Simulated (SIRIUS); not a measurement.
# Zn (Im-3m) in SIRIUS: reference runs, part 2 of 2

SIRIUS 7.12.0.

## (8) Single point, PBEsol, 16.38 Å³/atom (volume scaled by 1.06)

sirius.json reads:

```json
{
  "control": {
    "processing_unit": "cpu",
    "verbosity": 2,
    "num_bands_to_print": 17,
    "print_forces": true,
    "print_stress": true
  },
  "parameters": {
    "electronic_structure_method": "pseudopotential",
    "xc_functionals": ["XC_GGA_X_PBE_SOL", "XC_GGA_C_PBE_SOL"],
    "gk_cutoff": 9.2,
    "pw_cutoff": 18.4,
    "ngridk": [12, 12, 12],
    "shiftk": [0, 0, 0],
    "smearing": "fermi_dirac",
    "smearing_width": 0.0018374661,
    "num_bands": 17,
    "num_mag_dims": 0,
    "num_dft_iter": 100,
    "energy_tol": 1e-08,
    "density_tol": 1e-06
  },
  "iterative_solver": {
    "type": "davidson",
    "min_tolerance": 1e-10
  },
  "mixer": {
    "type": "anderson",
    "beta": 0.7,
    "max_history": 8
  },
  "settings": {
    "tol_ne": 1e-10,
    "pseudo_grid_cutoff": 6.5
  },
  "unit_cell": {
    "lattice_vectors": [
      [-3.02320321272, 3.02320321272, 3.02320321272],
      [3.02320321272, -3.02320321272, 3.02320321272],
      [3.02320321272, 3.02320321272, -3.02320321272]
    ],
    "atom_coordinate_units": "lattice",
    "atom_types": ["Zn"],
    "atom_files": {
      "Zn": "Zn.json"
    },
    "atoms": {
      "Zn": [
        [0.0, 0.0, 0.0]
      ]
    }
  }
}
```

Potentials or basis: PseudoDojo 0.4.1 PBEsol standard (scalar relativistic).

Started as:

```
$ upf_to_json Zn.upf
$ OMP_NUM_THREADS=1 sirius.scf --input=sirius.json --output=out.json --task=0
```

Log:

```text
[info] SIRIUS version : 7.12.0
[info] number of MPI ranks           : 1
[info] MPI grid                      : 1 1
[info] maximum number of OMP threads : 1
[fft] FFT context for density and potential
[fft] =====================================
[fft]   comm size                             : 1
[fft]   plane wave cutoff                     : 18.4
[fft]   grid size                             : 36 36 36   total : 46656
[fft]   grid limits                           : -17 18   -17 18   -17 18
[fft]   number of G-vectors within the cutoff : 5769
[fft]   local number of G-vectors             : 5769
[fft]   number of G-shells                    : 323
[fft] FFT context for coarse grid
[fft] =====================================
[fft]   comm size                             : 1
[fft]   plane wave cutoff                     : 18.4
[fft]   grid size                             : 36 36 36   total : 46656
[fft]   grid limits                           : -17 18   -17 18   -17 18
[fft]   number of G-vectors within the cutoff : 5769
[fft]   local number of G-vectors             : 5769
[fft]   number of G-shells                    : 323
[unit cell] lattice vectors
[unit cell]   a1 :      -3.0232032127      3.0232032127      3.0232032127
[unit cell]   a2 :       3.0232032127     -3.0232032127      3.0232032127
[unit cell]   a3 :       3.0232032127      3.0232032127     -3.0232032127
[unit cell] reciprocal lattice vectors
[unit cell]   b1 :       0.0000000000      1.0391602656      1.0391602656
[unit cell]   b2 :       1.0391602656      0.0000000000      1.0391602656
[unit cell]   b3 :       1.0391602656      1.0391602656      0.0000000000
[unit cell] unit cell volume :       110.52537895 [a.u.^3]
[unit cell] 1/sqrt(omega)    :         0.09511938
[unit cell] MT volume        :         0.00000000 ( 0.00%)
[unit cell] IT volume        :       110.52537895 (100.00%)
[unit cell] number of atom types : 1
[unit cell] type id : 0 symbol : Zn mt_radius :  13.110000 num_atoms : 1
[unit cell] total number of atoms : 1
[unit cell] number of symmetry classes : 1
[unit cell] number of PAW atoms : 0
[unit cell] atom id  type id  class id             position                      vector_field
[... 290 lines left out ...]
[find] one-electron contribution      :    -137.70814801 (Ha),    -275.41629603 (Ry)
[find] hartree contribution           :      71.39279876
[find] xc contribution                :     -22.21866157
[find] ewald contribution             :    -120.37673929
[find] PAW contribution               :       0.00000000
[find] smearing (-TS)                 :      -0.00011279
[find] SCF correction                 :       0.00000464
[find] Total energy                   :    -208.91074547 (Ha),    -417.82149093 (Ry)
[find] Free energy (E-TS)             :    -208.91085825 (Ha),    -417.82171651 (Ry)
[find] band gap (eV)                  :       0.00000000
[find] Efermi                         :       0.49455523
[find] iteration : 11, RMS (target) : 3.2579e-07 (1.0000e-06) , energy difference (target) : 1.8352e-10 (1.0000e-08)
[find] bands are converged : true
[find] iterative solver converged : false
[find] converged after 12 SCF iterations!
[find] Charges and magnetic moments
[find] --------------------------------------------------------------------------------
[find] total charge          : 20.000000
[find] Energy
[find] --------------------------------------------------------------------------------
[find] valence_eval_sum               :     -20.05280045
[find] <rho|V^{XC}>                   :     -25.13024996
[find] <rho|E^{XC}>                   :     -22.21866157
[find] <mag|B^{XC}>                   :       0.00000000
[find] <rho|V^{H}>                    :     142.78559752
[find] one-electron contribution      :    -137.70814801 (Ha),    -275.41629603 (Ry)
[find] hartree contribution           :      71.39279876
[find] xc contribution                :     -22.21866157
[find] ewald contribution             :    -120.37673929
[find] PAW contribution               :       0.00000000
[find] smearing (-TS)                 :      -0.00011279
[find] SCF correction                 :       0.00000464
[find] Total energy                   :    -208.91074547 (Ha),    -417.82149093 (Ry)
[find] Free energy (E-TS)             :    -208.91085825 (Ha),    -417.82171651 (Ry)
[find] band gap (eV)                  :       0.00000000
[find] Efermi                         :       0.49455523
[ground_state] === stress tensor components [kbar] ===
[ground_state] === stress_kin ===
[ground_state] -163504.218386    0.000000   -0.000000
[ground_state]     0.000000-163504.218386   -0.000000
[ground_state]    -0.000000   -0.000000-163504.218386
[ground_state] === stress_har ===
[ground_state] -63347.392906    0.000000   -0.000000
[ground_state]     0.000000-63347.392906    0.000000
[ground_state]    -0.000000    0.000000-63347.392906
[ground_state] === stress_ewald ===
[ground_state] 106811.229321    0.000000    0.000000
[ground_state]     0.000000106811.229321   -0.000000
[ground_state]     0.000000   -0.000000106811.229321
[ground_state] === stress_vloc ===
[ground_state] 15284.399406    0.000000   -0.000000
[ground_state]     0.00000015284.399406   -0.000000
[ground_state]    -0.000000   -0.00000015284.399406
[ground_state] === stress_xc ===
[ground_state]  8108.451834    0.000000    0.000000
[ground_state]     0.000000 8108.451834   -0.000000
[ground_state]     0.000000   -0.000000 8108.451834
[ground_state] === stress_core ===
[ground_state]  9955.019149   -0.000000    0.000000
[ground_state]    -0.000000 9955.019149   -0.000000
[ground_state]     0.000000   -0.000000 9955.019149
[ground_state] === stress_nonloc ===
[ground_state] 86770.297174    0.000000    0.000000
[ground_state]     0.00000086770.297174   -0.000000
[ground_state]     0.000000   -0.00000086770.297174
[ground_state] === stress_us_nl ===
[ground_state] 86770.297174    0.000000    0.000000
[ground_state]     0.00000086770.297174   -0.000000
[ground_state]     0.000000   -0.00000086770.297174
[ground_state] === stress_total ===
[ground_state]    77.785593    0.000000   -0.000000
[ground_state]     0.000000   77.785593   -0.000000
[ground_state]    -0.000000   -0.000000   77.785593
[ground_state] ==== total Forces in Ha/bohr =====
[ground_state] atom:    0, force:       0.0000000      0.0000000      0.0000000
[... 8 lines left out ...]
[ground_state] ==== Ewald forces from ions =====
[ground_state] atom:    0, force:       0.0000000      0.0000000      0.0000000
[~DFT_ground_state] local op. applied: 30751
[~DFT_ground_state] evp. work count: 7201.46
[~DFT_ground_state] number of iterative solver steps: 1522
```

What came out:

| Item | Value |
| --- | --- |
| Free energy | -5684.7541 eV |
| Pressure | -7.8 GPa |
| Band gap on the k mesh | none (metal or under the smearing width) |

## (9) Equation of state, PBEsol

Potentials or basis: PseudoDojo 0.4.1 PBEsol standard (scalar relativistic).

This step only gathers the single runs of the series.

What came out:

- Equilibrium volume: 14.22 Å³/atom (rough: see the caveat)
- Bulk modulus: 78 GPa (rough)

Energy against volume, from the lowest point:
| volume (Å³/atom) | energy (meV/atom) |
| --- | --- |
| 14.524 | 0.00 |
| 14.833 | 4.43 |
| 15.142 | 11.39 |
| 15.451 | 20.57 |
| 15.760 | 31.72 |
| 16.069 | 44.57 |
| 16.378 | 58.91 |

Caveat: the minimum lies near or beyond the end of the volumes run.
